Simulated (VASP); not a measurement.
The system is SnS2 (Berndtite-2T).

```
CELL_PARAMETERS angstrom
3.63900 0.00000 0.00000
-1.81950 3.15147 0.00000
0.00000 0.00000 5.86800
ATOMIC_POSITIONS crystal
Sn 0.00000 0.00000 0.00000
S 0.66667 0.33333 0.75000
S 0.33333 0.66667 0.25000
```

* Program: VASP 6.6.1
* Task: relaxation of cell and atoms
* Functional: optPBE-vdW
* Potentials or basis: VASP PAW PBE potentials, release 64 (Sn_d, S)
* Cutoff: 600 eV
* k mesh: 8 × 8 × 5
* Occupations: fermi-dirac, width 0.05 eV
* Spin: no spin polarisation

At the start: pressure 5.1 GPa; volume 22.43 Å³/atom.

Task: Where does the relaxation end?

Result: Over 15 steps the energy falls by 22.6 meV/atom and the volume is 24.22 Å³/atom (+8.0 %); space group P-3m1 (No. 164, to 0.05 Å).

The path:
```tsv
step	energy change (eV)	largest force (eV/Å)	pressure (GPa)	volume (Å³)
1	0.0000	0.4540	5.13	67.30
2	-0.0210	0.5726	-3.20	74.54
3	-0.0629	0.1525	0.09	71.11
4	-0.0629	0.1418	0.20	71.03
5	-0.0651	0.0786	0.15	71.28
6	-0.0657	0.0177	0.11	71.52
7	-0.0657	0.0265	0.12	71.49
8	-0.0661	0.0386	-0.03	71.73
9	-0.0665	0.0609	-0.26	72.16
10	-0.0668	0.0519	-0.22	72.17
11	-0.0674	0.0267	-0.08	72.22
12	-0.0677	0.0247	0.24	72.30
13	-0.0677	0.0096	0.17	72.28
14	-0.0678	0.0039	0.11	72.44
15	-0.0679	0.0044	0.03	72.66
```

Final structure:
```xyz
3
Lattice="3.7223 0.0000 0.0000 -1.8611 3.2236 0.0000 0.0000 0.0000 6.0556" Properties=species:S:1:pos:R:3 pbc="T T T"
Sn    0.0000    0.0000    0.0000
S     1.8611    1.0745    4.5679
S     0.0000    2.1490    1.4877
```

Caveat: the PAW data sets were made with another functional, which shifts forces and pressure a little.

Cost: the optPBE-vdW cell relaxation behind this (3 atoms in its input) took 17 min on one MPI rank of Intel Xeon Platinum 8259CL (Skylake/Cascade Lake). The command was `mpirun -np 1 vasp_std > vasp.out`. The host was shared with other jobs, which can slow a run.
